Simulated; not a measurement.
**InAg3: what symmetry allows forces and stress to be**

```yaml
crystal:
  lattice:
    - [1.59821, -2.44225, -0.01116]
    - [1.59821, 2.44225, 0.01116]
    - [0.00000, 0.04240, 9.25810]
  atoms:
    - { symbol: In, position: [0.99578, 0.00422, 0.97819] }
    - { symbol: Ag, position: [0.47267, 0.52733, 0.72464] }
    - { symbol: Ag, position: [0.98607, 0.01393, 0.52785] }
    - { symbol: Ag, position: [0.54548, 0.45452, 0.26932] }
```

All numbers below come from DFT PBE, scalar-relativistic, plane waves, PAW.

Plane waves to 420 eV, a k mesh through Γ of 14×14×4 on the computed 4-atom cell and Gaussian smearing (0.10 eV); no spin polarisation.

This distorted cell has space group Cm, with 2 operations.

Q: Without a calculation: in which directions can each atom feel a force?

A: A force must be left unchanged by every operation that keeps its atom in place, so it lies in the space that those operations leave fixed. Atoms that the group maps onto each other feel forces of one size.
```json
{"atom": "In1", "site symmetry": "m", "operations at the site": "2", "equivalent to atom": "1", "allowed force (Cartesian)": "in the plane normal to (1.00, 0.00, 0.00)"}
{"atom": "Ag2", "site symmetry": "m", "operations at the site": "2", "equivalent to atom": "2", "allowed force (Cartesian)": "in the plane normal to (1.00, 0.00, 0.00)"}
{"atom": "Ag3", "site symmetry": "m", "operations at the site": "2", "equivalent to atom": "3", "allowed force (Cartesian)": "in the plane normal to (1.00, 0.00, 0.00)"}
{"atom": "Ag4", "site symmetry": "m", "operations at the site": "2", "equivalent to atom": "4", "allowed force (Cartesian)": "in the plane normal to (1.00, 0.00, 0.00)"}
```

That leaves 8 independent force components of 12, tied by 2 conditions that the forces sum to zero, so 6 remain. A relaxation in this cell that keeps the symmetry moves the atoms in these directions alone.

Q: And the stress tensor?

A: It must be invariant under the point group, which leaves 4 independent components: xz, xy vanish.

Q: Do the computed values obey this?

A: Yes. Forces (eV/Å):
```
In1  0.000 -0.012  0.919
Ag2  0.000  0.121  3.335
Ag3  0.000 -0.068 -4.080
Ag4  0.000 -0.041 -0.174
```

Stress (GPa, compression positive, xx yy zz yz xz xy): 17.91 8.08 18.39 0.35 0.00 0.00. The program imposes the same operations on density, forces and stress, so this confirms the analysis and is no independent test of the calculation.

Time and hardware: the PBE single point behind this (4 atoms in its input) took 2 min on one thread (processor not recorded). The command was `dft run input.yaml --threads 1 --pin off --max-ram 1331MiB --backend cpu --events-out ev --progress --plain --runs-dir out`. The program was a development build.
